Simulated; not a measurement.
# ¹⁷O NMR of the central transition in VOF₃

Cell: a computed structure from the Materials Project (it need not be an observed phase).

```yaml
crystal:
  lattice:
    - [5.42050, 0.00000, 0.00000]
    - [0.33313, 5.58230, 0.00000]
    - [0.01383, 0.10994, 9.56145]
  atoms:
    - { symbol: V, position: [0.05483, 0.04469, 0.00972] }
    - { symbol: V, position: [0.54904, 0.47500, 0.99160] }
    - { symbol: V, position: [0.45562, 0.96253, 0.50537] }
    - { symbol: V, position: [0.96544, 0.45338, 0.49419] }
    - { symbol: O, position: [0.22102, 0.27548, 0.03717] }
    - { symbol: O, position: [0.80266, 0.22734, 0.46696] }
    - { symbol: O, position: [0.22763, 0.79672, 0.53154] }
    - { symbol: O, position: [0.72558, 0.22579, 0.96978] }
    - { symbol: F, position: [0.28271, 0.79545, 0.03354] }
    - { symbol: F, position: [0.43288, 0.04367, 0.32580] }
    - { symbol: F, position: [0.55410, 0.50366, 0.17547] }
    - { symbol: F, position: [0.09392, 0.51543, 0.32804] }
    - { symbol: F, position: [0.91007, 0.97578, 0.17060] }
    - { symbol: F, position: [0.27668, 0.27597, 0.54321] }
    - { symbol: F, position: [0.70816, 0.71317, 0.45678] }
    - { symbol: F, position: [0.05805, 0.00784, 0.82614] }
    - { symbol: F, position: [0.92300, 0.51582, 0.67408] }
    - { symbol: F, position: [0.39591, 0.51231, 0.82869] }
    - { symbol: F, position: [0.59338, 0.98666, 0.67222] }
    - { symbol: F, position: [0.76932, 0.69331, 0.95910] }
```

Atoms are numbered from 1 in the order listed; like atoms form one site, named after its first atom.

The numbers come from a DFT calculation (r2SCAN, plane waves and PAW, scalar-relativistic, 500 eV cutoff, Γ-centred 4×4×2 k-points, Fermi–Dirac smearing 0.02 eV).

¹⁷O has I = 5/2 and Q = -25.58 mb (Pyykkö 2018); at 7.05 T its Larmor frequency is ν₀ = 40.7 MHz. Only the quadrupole interaction is simulated: positions count from each site's isotropic chemical shift, and J coupling is left out, as are shift anisotropy and dipolar coupling, which fast spinning averages.

Problem. What does the ¹⁷O spectrum (fast magic-angle spinning) show for each site?

Solution. 

| site | first shell | C_Q (MHz) | η | P_Q (MHz) | δ_QIS (ppm) | breadth (kHz) |
| --- | --- | --- | --- | --- | --- | --- |
| O5 | 1 V at 1.64 Å; also 1 V at 2.20 Å | 2.58 | 0.31 | 2.62 | -24.9 | 2.33 |
| O6 | 1 V at 1.61 Å; also 1 V at 2.49 Å | -2.48 | 0.96 | 2.83 | -29.0 | 2.61 |
| O7 | 1 V at 1.61 Å; also 1 V at 2.49 Å | -2.42 | 0.99 | 2.79 | -28.1 | 2.51 |
| O8 | 2 V at 1.66–2.03 Å, angle 147° | 2.37 | 0.65 | 2.53 | -23.1 | 2.17 |

δ_QIS = −(ν_Q²/30ν₀²)[I(I+1) − 3/4](1 + η²/3) × 10⁶ ppm with ν_Q = 3|C_Q|/[2I(2I−1)]; it falls as 1/B₀² in ppm, and the breadth as 1/B₀ in kHz.

At this cell the r2SCAN pressure is -8 GPa, so with r2SCAN the cell would shrink if it were relaxed. The entry's cell may itself be off. The largest force is 1.9 eV/Å, so the atoms aren't at the calculated equilibrium and relaxing them would move these values.

Hardware: 1 thread of Intel Xeon 6975P-C (Granite Rapids) (x86_64; 16 cores open to the job, memory cap 2.5 GiB, no GPU), a shared host with a load of 0.3 a core. Wall time 1.7 min, CPU time 87 s, peak memory 1.2 GiB.
